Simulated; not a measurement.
# Ti2C (R-3m): further runs

One crystal, Ti2C, is run at these levels: PBEsol; tasks: relaxation of cell and atoms.

All numbers are computed with an electronic-structure code; they aren't measurements. Logs are shortened: lines on timing, memory, paths and dates and some standing lists are left out, and cuts for length are marked.

## 1. The crystal as given

Symmetry: R-3m, No. 166, trigonal system. The conventional cell has a = 3.081 Å, b = 3.081 Å, c = 14.441 Å, α = 90.00°, β = 90.00°, γ = 120.00°. Ti (site symmetry 3m) is surrounded by 3 C at 2.11 Å. Around C (site symmetry -3m) lie 6 Ti at 2.11 Å.

The cell comes from a database or a generator and needn't be the stable form of this composition.

## 2. Relaxation of cell and atoms, PBEsol

input.yaml reads:

```yaml
crystal:
  lattice:
    - [1.540698181, 0.8895225095, 4.8137698526]
    - [-1.540698181, 0.8895225095, 4.8137698526]
    - [0.0, -1.7790450191, 4.8137698526]
  atoms:
    - { symbol: Ti, position: [0.75450217, 0.75450217, 0.75450217] }
    - { symbol: Ti, position: [0.24549783, 0.24549783, 0.24549783] }
    - { symbol: C, position: [0.5, 0.5, 0.5] }
hamiltonian:
  xc: pbesol
  pseudopotentials: { kind: paw }
kpoints:
  mp_grid: { grid: [10, 10, 10] }
scf:
  occupations: { method: fermi_dirac, width: 0.05 }
output:
  forces: true
  stress: true
  eigenvalues: true
relax:
  f_tol: 0.01
  max_steps: 40
  cell: { stress_tol: 0.05 }
```

Potentials or basis: built-in PAW.

Command:

```console
$ dft run input.yaml --threads 2 --pin off --max-ram 5632MiB --backend cpu --events-out ev --progress --plain --runs-dir out
```

Output:

```text
Warning: RAYON_NUM_THREADS=2 ignored (pool sized by the plan → 2); use --threads N
basis.fft_grid_basis auto: the FFT boxes are laid along the combinations [[1, 0, -1], [0, 1, -1], [0, 0, 1]] of the cell's own vectors, 3.081, 3.081 and 5.132 Å long. The dense box has 24×24×36 points. Along the cell's own vectors, as sized, it would have 36×36×36, 2.25 times as many. Of the 12 symmetry operations that the crystal satisfies within crystal.symmetry.tolerance (time reversal apart; of a slab, those that keep its plane) the dense box along the cell's own vectors carries 12, and the one as laid loses 8 of those. basis.fft_grid_basis: typed keeps the cell's own vectors: state it where this run's energies or levels are differenced outside the engine with another run's, or held beside a run that keeps those vectors.
Engine: dft, x86_64-unknown-linux-gnu
Pseudopotentials: kind: paw
Pseudopotential: Ti, paw, valence charge 12, recommended cutoff 420 eV (normal), Ti.paw
Pseudopotential: C, paw, valence charge 4, recommended cutoff 420 eV (normal), C.paw
Functional definition: PBEsol
  exchange = pbesol_x
  correlation = pbesol_c
Crystal: 3 atoms, lattice volume = 39.583 Å³
Basis set: ecut = 420 eV, 785 PW (Γ), FFT grids on a1−a3, a2−a3, a3, exchange–correlation on 48×48×72 points (8 copies of the dense FFT grid, shifted against one another)
Bands: 18, of which v1, the nominal top of the filled ones, is band 14 counted from 1 (13 counted from 0)
Symmetry: 12 space group operations
Space group: R-3m (ITA 166), of the structure as read, at distance tolerance 3.4e-5 Å
k-points: 116 of 1000
Non-local potential: Ti, projectors of the file, l = 0: 3, l = 1: 2, l = 2: 3, l = 3: 1
Non-local potential: C, projectors of the file, l = 0: 2, l = 1: 2, l = 2: 1
PAW form: soft (Blöchl's): semilocal exchange-correlation on the pseudo side does not see the compensation charge
PAW frozen core: Ti, regenerated for the run's functional, and the local potential with it (the file was generated under x = pbe(κ = 0.804, μ = 0.2195149727645171), c = pbe(β = 0.06672455060314922))
PAW frozen core: C, regenerated for the run's functional, and the local potential with it (the file was generated under x = pbe(κ = 0.804, μ = 0.2195149727645171), c = pbe(β = 0.06672455060314922))
PAW one-centre angular grid: Ti, 590 points (default); XC on 64 Gauss nodes
PAW one-centre angular grid: C, 110 points (default); XC on 64 Gauss nodes
Initial density: superposition of atomic densities (neutral atoms: chi_scale 0, normalization atom), corrected by the library's trained network
Initial wavefunctions: pseudopotential atomic-orbital guess
Functional: x = pbesol(κ = 0.804, μ = 0.12345679012345678), c = pbesol(β = 0.046)
SCF iter   1: F=—  HF=-5196.604327 eV  |F-HF|=—  |Δ(HF+E_count)|=         —  Δρ=8.90e-3  dr2=2.61e-2  ethr=1.77e-3  ⟨swp⟩=4.2  Hψ=8106  notcnv=0
preconditioner: auto → Kerker (q_TF=auto, 2.575 Å⁻¹)  [metal: Δε(μ)=0.029 eV  Ē_g=5.388 eV  σ=0.050 eV  W_gap=0.14  n_scr=14 (ndim 8)  ℏωp=20.4 eV  f_vac=0.000  D(μ)=1.99/eV (n_scr^D=22)]
SCF iter   2: F=—  HF=-5196.597560 eV  |F-HF|=—  |Δ(HF+E_count)|=   6.77e-3  Δρ=4.65e-3  dr2=9.98e-3  ethr=9.33e-5  ⟨swp⟩=2.0  Hψ=3430  notcnv=0
SCF iter   3: F=—  HF=-5196.594853 eV  |F-HF|=—  |Δ(HF+E_count)|=   2.71e-3  Δρ=9.52e-4  dr2=8.65e-4  ethr=3.56e-5  ⟨swp⟩=2.2  Hψ=2751  notcnv=0
SCF iter   4: F=—  HF=-5196.594681 eV  |F-HF|=—  |Δ(HF+E_count)|=   1.73e-4  Δρ=3.68e-4  dr2=7.24e-5  ethr=3.09e-6  ⟨swp⟩=2.0  Hψ=2726  notcnv=0
SCF iter   5: F=—  HF=-5196.594668 eV  |F-HF|=—  |Δ(HF+E_count)|=   1.28e-5  Δρ=8.28e-5  dr2=4.12e-6  ethr=2.59e-7  ⟨swp⟩=2.0  Hψ=2787  notcnv=0
SCF iter   6: F=—  HF=-5196.594667 eV  |F-HF|=—  |Δ(HF+E_count)|=   6.38e-7  Δρ=2.16e-5  dr2=1.71e-7  ethr=1.47e-8  ⟨swp⟩=2.0  Hψ=2665  notcnv=0
SCF iter   7: F=-5196.594667 eV  HF=-5196.594667 eV  |F-HF|=8.34e-9  |Δ(HF+E_count)|=   3.02e-8  Δρ=7.20e-6  dr2=1.88e-8  ethr=3.57e-10  ⟨swp⟩=4.2  Hψ=6576  notcnv=0
SCF 1 converged in 7 iterations: F = -5196.594667 eV  dr2 = 1.88e-8
relax step   1: F+E_penalty+E_count = -5196.59466733 eV  Δ(F+E_penalty+E_count) = +0.000e0 eV  max|allowed force component| = 1.878e-1 eV/Å  Δτ_max = 0.0000 Å  P = -4.638 GPa  Ω = 39.583 Å³  (7 SCF iters, dr2 threshold 1.00e-7 eV, accepted)
Crystal: 3 atoms, lattice volume = 37.627 Å³
Basis set: ecut = 420 eV, 711 PW (Γ), FFT grids on a1−a3, a2−a3, a3, exchange–correlation on 48×48×72 points (8 copies of the dense FFT grid, shifted against one another)
Initial density: handed on by an earlier stage of this run
Initial wavefunctions: those handed on with the density
iter 1 solved again at ethr=4.61e-5 eV; its pass at ethr=3.10e-3 eV (dr2=1.29e-2 eV) is discarded
SCF iter   1: F=—  HF=-5196.598948 eV  |F-HF|=—  |Δ(HF+E_count)|=         —  Δρ=5.63e-3  dr2=1.30e-2  ethr=4.61e-5  ⟨swp⟩=1.0  Hψ=14483  notcnv=0
preconditioner: auto → Kerker (q_TF=auto, 2.597 Å⁻¹)  [metal: Δε(μ)=0.021 eV  Ē_g=5.507 eV  σ=0.050 eV  W_gap=0.11  n_scr=14 (ndim 8)  ℏωp=21.0 eV  f_vac=0.000  D(μ)=1.77/eV (n_scr^D=16)]
SCF iter   2: F=—  HF=-5196.596154 eV  |F-HF|=—  |Δ(HF+E_count)|=   2.79e-3  Δρ=2.43e-3  dr2=3.87e-3  ethr=4.61e-5  ⟨swp⟩=2.0  Hψ=2996  notcnv=0
SCF iter   3: F=—  HF=-5196.595363 eV  |F-HF|=—  |Δ(HF+E_count)|=   7.91e-4  Δρ=8.07e-4  dr2=6.85e-4  ethr=1.38e-5  ⟨swp⟩=1.9  Hψ=2310  notcnv=0
SCF iter   4: F=—  HF=-5196.595181 eV  |F-HF|=—  |Δ(HF+E_count)|=   1.82e-4  Δρ=1.64e-4  dr2=1.89e-5  ethr=2.44e-6  ⟨swp⟩=2.0  Hψ=2681  notcnv=0
SCF iter   5: F=—  HF=-5196.595175 eV  |F-HF|=—  |Δ(HF+E_count)|=   6.35e-6  Δρ=4.48e-5  dr2=7.30e-7  ethr=6.75e-8  ⟨swp⟩=2.0  Hψ=2747  notcnv=0
SCF iter   6: F=-5196.595175 eV  HF=-5196.595175 eV  |F-HF|=1.25e-8  |Δ(HF+E_count)|=   1.15e-7  Δρ=8.14e-6  dr2=2.95e-8  ethr=1.07e-9  ⟨swp⟩=5.1  Hψ=8829  notcnv=0
SCF 2 converged in 6 iterations: F = -5196.595175 eV  dr2 = 2.95e-8
relax step   2: F+E_penalty+E_count = -5196.59517464 eV  Δ(F+E_penalty+E_count) = -5.073e-4 eV  max|allowed force component| = 3.171e-1 eV/Å  Δτ_max = 0.0356 Å  P = +1.970 GPa  Ω = 37.627 Å³  energy of the carried Pulay correction = +1.698e-3 eV  (6 SCF iters, dr2 threshold 3.00e-7 eV, rejected (line search))
Crystal: 3 atoms, lattice volume = 38.598 Å³
Basis set: ecut = 420 eV, 735 PW (Γ), FFT grids on a1−a3, a2−a3, a3, exchange–correlation on 48×48×72 points (8 copies of the dense FFT grid, shifted against one another)
iter 1 solved again at ethr=3.35e-5 eV; its pass at ethr=3.10e-3 eV (dr2=9.38e-3 eV) is discarded
[... 26 lines left out ...]
iter 1 solved again at ethr=4.26e-7 eV; its pass at ethr=3.10e-3 eV (dr2=1.19e-4 eV) is discarded
SCF iter   1: F=—  HF=-5196.610377 eV  |F-HF|=—  |Δ(HF+E_count)|=         —  Δρ=3.24e-4  dr2=1.11e-4  ethr=4.26e-7  ⟨swp⟩=2.0  Hψ=13138  notcnv=0
preconditioner: auto → Kerker (q_TF=auto, 2.587 Å⁻¹)  [metal: Δε(μ)=0.046 eV  Ē_g=5.449 eV  σ=0.050 eV  W_gap=0.23  n_scr=14 (ndim 8)  ℏωp=20.7 eV  f_vac=0.000  D(μ)=1.94/eV (n_scr^D=22)]
SCF iter   2: F=—  HF=-5196.610360 eV  |F-HF|=—  |Δ(HF+E_count)|=   1.66e-5  Δρ=1.73e-4  dr2=3.63e-5  ethr=3.97e-7  ⟨swp⟩=1.6  Hψ=2177  notcnv=0
SCF iter   3: F=—  HF=-5196.610350 eV  |F-HF|=—  |Δ(HF+E_count)|=   9.94e-6  Δρ=5.57e-5  dr2=4.09e-6  ethr=1.30e-7  ⟨swp⟩=2.0  Hψ=2542  notcnv=0
iter 4 did not close the SCF: its close was put off for the readings that it lacked (scf_convergence_deferred on its scf_iter line)
SCF iter   4: F=-5196.610349 eV  HF=-5196.610349 eV  |F-HF|=8.14e-8  |Δ(HF+E_count)|=   1.12e-6  Δρ=1.56e-5  dr2=1.23e-7  ethr=1.46e-8  ⟨swp⟩=2.0  Hψ=2735  notcnv=0
iter 5 did not close the SCF: its close was put off for the readings that it lacked (scf_convergence_deferred on its scf_iter line)
SCF iter   5: F=-5196.610349 eV  HF=-5196.610349 eV  |F-HF|=2.92e-9  |Δ(HF+E_count)|=   3.84e-8  Δρ=5.44e-6  dr2=7.71e-9  ethr=4.40e-10  ⟨swp⟩=2.1  Hψ=2820  notcnv=0
SCF iter   6: F=-5196.610349 eV  HF=-5196.610349 eV  |F-HF|=1.76e-10  |Δ(HF+E_count)|=   1.98e-9  Δρ=9.72e-7  dr2=3.93e-10  ethr=2.75e-11  ⟨swp⟩=1.0  Hψ=6557  notcnv=0
SCF 5 converged in 6 iterations: F = -5196.610349 eV  dr2 = 3.93e-10
relax step   5: F+E_penalty+E_count = -5196.61034895 eV  Δ(F+E_penalty+E_count) = -1.927e-4 eV  max|allowed force component| = 3.696e-5 eV/Å  Δτ_max = 0.0009 Å  P = +0.009 GPa  Ω = 38.519 Å³  energy of the carried Pulay correction = +9.131e-4 eV  (6 SCF iters, dr2 threshold 3.00e-7 eV, accepted)
Initial wavefunctions: pseudopotential atomic-orbital guess (no wavefunctions were taken with the density)
iter 1 solved again at ethr=3.51e-8 eV; its pass at ethr=3.10e-3 eV (dr2=9.83e-6 eV) is discarded
SCF iter   1: F=—  HF=-5196.609526 eV  |F-HF|=—  |Δ(HF+E_count)|=         —  Δρ=7.45e-5  dr2=4.05e-7  ethr=3.51e-8  ⟨swp⟩=3.0  Hψ=13638  notcnv=0
preconditioner: auto → Kerker (q_TF=auto, 2.587 Å⁻¹)  [metal: Δε(μ)=0.046 eV  Ē_g=5.451 eV  σ=0.050 eV  W_gap=0.22  n_scr=14 (ndim 8)  ℏωp=20.7 eV  f_vac=0.000  D(μ)=1.94/eV (n_scr^D=22)]
SCF iter   2: F=—  HF=-5196.609526 eV  |F-HF|=—  |Δ(HF+E_count)|=   2.81e-7  Δρ=3.89e-5  dr2=7.92e-8  ethr=1.45e-9  ⟨swp⟩=2.0  Hψ=2556  notcnv=0
SCF iter   3: F=—  HF=-5196.609526 eV  |F-HF|=—  |Δ(HF+E_count)|=   9.05e-8  Δρ=6.48e-6  dr2=2.24e-9  ethr=2.83e-10  ⟨swp⟩=2.0  Hψ=2552  notcnv=0
SCF iter   4: F=—  HF=-5196.609526 eV  |F-HF|=—  |Δ(HF+E_count)|=   2.20e-9  Δρ=5.05e-7  dr2=5.32e-11  ethr=8.00e-12  ⟨swp⟩=2.2  Hψ=3015  notcnv=0
iter 5 did not close the SCF: its close was put off for the readings that it lacked (scf_convergence_deferred on its scf_iter line)
SCF iter   5: F=-5196.609526 eV  HF=-5196.609526 eV  |F-HF|=2.73e-12  |Δ(HF+E_count)|=  3.64e-12  Δρ=9.97e-8  dr2=3.93e-12  ethr=1.00e-12  ⟨swp⟩=1.3  Hψ=2130  notcnv=0
SCF iter   6: F=-5196.609526 eV  HF=-5196.609526 eV  |F-HF|=9.09e-13  |Δ(HF+E_count)|=  1.82e-12  Δρ=3.08e-8  dr2=3.73e-13  ethr=1.00e-12  ⟨swp⟩=3.1  Hψ=7876  notcnv=0
SCF 6 converged in 6 iterations: F = -5196.609526 eV  dr2 = 3.73e-13
relax step   6: F+E_penalty+E_count = -5196.60952565 eV  Δ(F+E_penalty+E_count) = +8.233e-4 eV  max|allowed force component| = 1.213e-4 eV/Å  Δτ_max = 0.0000 Å  P = -0.019 GPa  Ω = 38.519 Å³  stress off target by 3.72e-2 GPa  SCF on the basis re-selected at this cell (its energy is not comparable with the rows above)  (6 SCF iters)
basis re-selected at this cell: Δ(F+E_penalty+E_count) = +8.233e-4 eV, ΔP = -0.027 GPa vs the last step (what re-selecting the basis moved, of the pressure what is left beyond the Pulay correction that the steps carried, after the strain that the cell walked since its last selection, with what the two solves' SCF thresholds leave and, on support functions, any second-order correction that the steps lacked; it is no measure of the basis error at this ecutwfc). This SCF's stress stands 3.72e-2 GPa from its target on what of the cell is left free (relax.cell.stress_tol is 5.00e-2 GPa) and its largest allowed force component is 1.21e-4 eV/Å (relax.f_tol is 1.00e-2 eV/Å): within both
SCF converged after 6 iterations
Free energy (F): -5196.609526 eV
Harris-Foulkes:  -5196.609526 eV  (|F-HF|=9.09e-13)
Internal energy: -5196.593250 eV  (E = F + TS)
E sigma→0 (E₀):  -5196.601388 eV
Entropy (-TS):   -0.016275 eV (-5.425 meV/atom)
Fermi energy:    13.597523 eV
--- Per-component energies (eV) ---
  E_band       = -282.714899
  E_kinetic    = 636.221495
  E_local      = -1732.951410  (includes V_loc(G=0)·N_el)
  E_nonlocal   = 42.683147
  E_hartree    = 711.290419
  E_xc         = -243.515039
  E_vxc        = -305.558544  (∫ρ·V_xc dr)
  E_paw        = -2138.956092  (= ΣΔE_a)
  E_vpaw       = -345.690706  (= ΣTr[D̂ρ^β])
  E_aug_tail   = 0.000269  (compensation charges beyond the density's cutoff)
  E_ewald      = -2471.665908
  E_core_change = 0.299869  (= ΣΔE_core)
  E_smearing   = -0.016275  (= −TS)
  E_closure    = 0.000000  (closes the sum)
  Σ components = -5196.609526   (vs F -5196.609526, Δ=0.00e0)
--- Forces (eV/Å), atoms counted from 1 ---
  atom   1  Ti     0.00000000     0.00000000    -0.00012129
  atom   2  Ti    -0.00000000    -0.00000000     0.00012129
  atom   3  C     -0.00000000     0.00000000    -0.00000000
  max |Σ_I F_I| component: 2.78e-17 eV/Å
--- Stress (GPa, compression-positive) ---
       -0.009182      -0.000000       0.000000
       -0.000000      -0.009182       0.000000
        0.000000       0.000000      -0.037235
  P = ⅓ Tr σ = -0.0185 GPa (-0.185 kbar)
--- Band table (eV; the first three rows and the last of 116) ---
  k-point 0: bands = ["-42.8154", "-42.7014", "-19.5396", "-18.9720", "-18.9720", "-18.9152", "-18.8894", "-18.8894", "2.1922", "8.6456", "11.0143", "11.0143", "11.5872", "14.0956", "14.0956", "14.6073", "15.6027", "15.6027"]
  k-point 1: bands = ["-42.8078", "-42.6993", "-19.5206", "-19.0094", "-18.9804", "-18.9270", "-18.9222", "-18.8977", "2.3369", "8.8336", "10.4781", "11.0516", "11.9706", "13.9188", "14.2066", "14.6807", "15.2264", "15.6321"]
  k-point 2: bands = ["-42.7874", "-42.6946", "-19.4679", "-19.1039", "-19.0216", "-19.0024", "-18.9483", "-18.9194", "2.7161", "9.3367", "9.8244", "11.1214", "12.1517", "13.4637", "14.5159", "14.5227", "14.9814", "15.8081"]
  k-point 115: bands = ["-42.7825", "-42.7347", "-19.3405", "-19.1260", "-18.9451", "-18.9451", "-18.9167", "-18.9167", "2.4770", "7.8526", "11.1749", "11.1749", "12.7210", "13.6933", "14.4766", "14.4766", "15.4313", "15.4313"]
--- Relaxed structure (5 steps of the walk, 4 accepted, 1 SCFs on fresh bases) ---
  F+E_penalty+E_count = -5196.60952565 eV   max|allowed force component| = 1.213e-4 eV/Å   (the final SCF, on the basis selected at the relaxed cell)
  cell:  # Å, volume = 38.5191 Å³
    - [1.5262869720810563, 0.8812021941750906, 4.773242215090356]
    - [-1.5262869720810563, 0.8812021941750906, 4.773242215090356]
    - [5.849817668987791e-34, -1.7624043883997604, 4.773242215081202]
  atoms:
    - { symbol: Ti, position: [0.7541389000326726, 0.7541389000326726, 0.7541389000326726] }
    - { symbol: Ti, position: [0.24586109996732738, 0.24586109996732738, 0.24586109996732744] }
    - { symbol: C, position: [0.5, 0.5, 0.5] }
```

Wall time 34 s (2 threads of Intel Xeon at 2.50GHz (Skylake/Cascade Lake), shared host); peak memory 0.41 GiB.

What came out:

| Property | Result |
| --- | --- |
| Free energy | -5196.6095 eV |
| Relaxed volume | 12.84 Å³/atom |
| Relaxed cell | a = 5.088 Å, b = 5.088 Å, c = 5.088 Å, α = 34.91°, β = 34.91°, γ = 34.91° |
| Space group after relaxing (to 0.05 Å) | R-3m (No. 166) |
| Energy gained by relaxing | 5.0 meV/atom |
| Ionic steps | 5 |
| Pressure after relaxing | 0.0 GPa |
| Band gap on the k mesh | none (metal or under the smearing width) |

Step by step:
```tsv
step	energy change (eV)	largest force (eV/Å)	volume (Å³)
1	0.0000	0.1878	39.58
2	-0.0151	0.0993	38.60
3	-0.0155	0.0345	38.51
4	-0.0157	0.0000	38.52
5	-0.0149	0.0001	38.52
```

Final structure:
```
Ti C
1.0
     1.52629    0.88120    4.77324
    -1.52629    0.88120    4.77324
     0.00000   -1.76240    4.77324
Ti C
2 1
Direct
  0.75414 0.75414 0.75414
  0.24586 0.24586 0.24586
  0.50000 0.50000 0.50000
```

Levels at points of the mesh, in eV from the Fermi level:
```tsv
k point	band 12	band 13	band 14	band 15	band 16	band 17
(0.00, 0.00, 0.00)	-2.58	-2.01	0.50	0.50	1.01	2.01
(0.00, 0.00, -0.50)	-2.47	-1.33	-0.99	0.14	1.88	2.75
(0.00, -0.50, -0.50)	-2.64	-1.73	-0.89	0.92	2.58	2.98
(-0.50, -0.50, -0.50)	-2.42	-0.88	0.10	0.88	0.88	1.83
```

Caveat: the plane-wave basis is chosen anew once the cell has moved, so the energies of steps on either side of that aren't comparable; the PAW data sets come from PBE, with cores solved anew for the run's functional, which leaves a small shift of forces and pressure.

## 3. Relaxation of cell and atoms, PBEsol, target pressure 2 GPa, at which the enthalpy is minimised

input.yaml, as its differences from that of step 2:

```diff
@@ -23,2 +23,2 @@
   max_steps: 40
-  cell: { stress_tol: 0.05 }
+  cell: { stress_tol: 0.05, p_target: 2.0 }
```

Potentials or basis: built-in PAW.

Command:

```console
$ dft run input.yaml --threads 2 --pin off --max-ram 5632MiB --backend cpu --events-out ev --progress --plain --runs-dir out
```

Run time: 40 s. Hardware: 2 threads of Intel Xeon at 2.50GHz (Skylake/Cascade Lake), shared host; peak memory 0.42 GiB.

The run converged. Its results:

- Free energy: -5196.6064 eV
- Relaxed volume: 12.67 Å³/atom
- Relaxed cell: a = 5.058 Å, b = 5.058 Å, c = 5.058 Å, α = 34.99°, β = 34.99°, γ = 34.99°
- Space group after relaxing (to 0.05 Å): R-3m (No. 166)
- Energy change on relaxing (the enthalpy is what falls): -3.9 meV/atom
- Ionic steps: 6
- Pressure after relaxing: 2.0 GPa
- Band gap on the k mesh: none (metal or under the smearing width)

Step by step:
| step | energy change (eV) | largest force (eV/Å) | volume (Å³) |
| --- | --- | --- | --- |
| 1 | 0.0000 | 0.1878 | 39.58 |
| 2 | -0.0139 | 0.1424 | 38.23 |
| 3 | -0.0127 | 0.0320 | 38.00 |
| 4 | -0.0130 | 0.0015 | 38.01 |
| 5 | -0.0129 | 0.0000 | 38.00 |
| 6 | -0.0118 | 0.0002 | 38.00 |

Final structure:
```cif
data_structure
_symmetry_space_group_name_H-M 'P 1'
_symmetry_Int_Tables_number 1
_cell_length_a 5.0583
_cell_length_b 5.0583
_cell_length_c 5.0583
_cell_angle_alpha 34.991
_cell_angle_beta 34.991
_cell_angle_gamma 34.991
_cell_volume 38.00
loop_
_atom_site_label
_atom_site_type_symbol
_atom_site_fract_x
_atom_site_fract_y
_atom_site_fract_z
_atom_site_occupancy
Ti1 Ti 0.75359 0.75359 0.75359 1
Ti2 Ti 0.24641 0.24641 0.24641 1
C1 C 0.50000 0.50000 0.50000 1
```

Levels at points of the mesh, in eV from the Fermi level:
| k point | band 11 | band 12 | band 13 | band 14 | band 15 | band 16 | band 17 | band 18 |
| --- | --- | --- | --- | --- | --- | --- | --- | --- |
| (0.00, 0.00, 0.00) | -2.58 | -2.58 | -1.98 | 0.50 | 0.50 | 1.03 | 2.04 | 2.04 |
| (0.00, 0.00, -0.50) | -3.10 | -2.46 | -1.34 | -1.02 | 0.16 | 1.88 | 2.76 | 3.04 |
| (0.00, -0.50, -0.50) | -2.92 | -2.65 | -1.76 | -0.91 | 0.96 | 2.62 | 3.03 | 3.26 |
| (-0.50, -0.50, -0.50) | -2.41 | -2.41 | -0.83 | 0.06 | 0.90 | 0.90 | 1.87 | 1.87 |

Caveat: the plane-wave basis is chosen anew once the cell has moved, so the energies of steps on either side of that aren't comparable; the PAW data sets come from PBE, with cores solved anew for the run's functional, which leaves a small shift of forces and pressure.

(Part 1 of 2 ends here.)
